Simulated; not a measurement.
**YbGe$_{2}$Rh$_{2}$: reading a single point**

```yaml
crystal:
  lattice:
    - [0.00000, 4.05484, 0.00000]
    - [4.05484, 0.00000, 0.00000]
    - [2.02742, 2.02742, -5.02363]
  atoms:
    - { symbol: Ge, position: [0.37500, 0.37500, 0.25000] }
    - { symbol: Ge, position: [0.62500, 0.62500, 0.75000] }
    - { symbol: Yb, position: [0.00000, 0.00000, 0.00000] }
    - { symbol: Rh, position: [0.75000, 0.25000, 0.50000] }
    - { symbol: Rh, position: [0.25000, 0.75000, 0.50000] }
```

The numbers come from plane-wave PAW DFT: PBE, no spin polarisation, 420 eV, 6×6×6 Γ-centred k points, fermi-dirac occupations (width 0.1 eV). Nothing was relaxed.

Q: What do density and ELF say about some of the short contacts?

A: Ge–Rh at 2.38 Å: least valence density 0.54 e/Å³ and ELF 0.39 there. Ge–Ge at 2.51 Å: least valence density 0.42 e/Å³ and ELF 0.64 there. Yb–Ge at 3.13 Å: least valence density 0.14 e/Å³ and ELF 0.12 there. Both are smooth PAW fields, read partly inside the augmentation spheres.

Q: How is the charge shared?

A: Bader charges in e: Yb +1.42, Ge -0.03, Rh -0.68. In the mean Yb gives up most and Rh takes most.

Q: Is the cell too large or too small?

A: The pressure is 13.7 GPa (compression positive), so with the atoms held at these fractions the cell would first expand; the forces are large, so a full relaxation may end otherwise.

Q: Metal or insulator?

A: It is a metal, with about 2.8 states/eV a cell as the mean within 0.25 eV of the Fermi level, mostly Yb f (33 %), Rh d (28 %) and Ge p (16 %).

Origin: a database entry at a rescaled volume. Caveats: no spin polarisation, so a magnetic state may lie lower; atoms or cell far from equilibrium; f levels without a U or exact exchange are poorly placed.

It took 67 s on 1 thread of Intel(R) Xeon(R) Platinum 8375C CPU @ 2.90GHz (Ice Lake), with other jobs on the host, peak memory 0.66 GiB, starting from a saved density. The time holds forces, stress, Bader, DOS, bands, ELF.
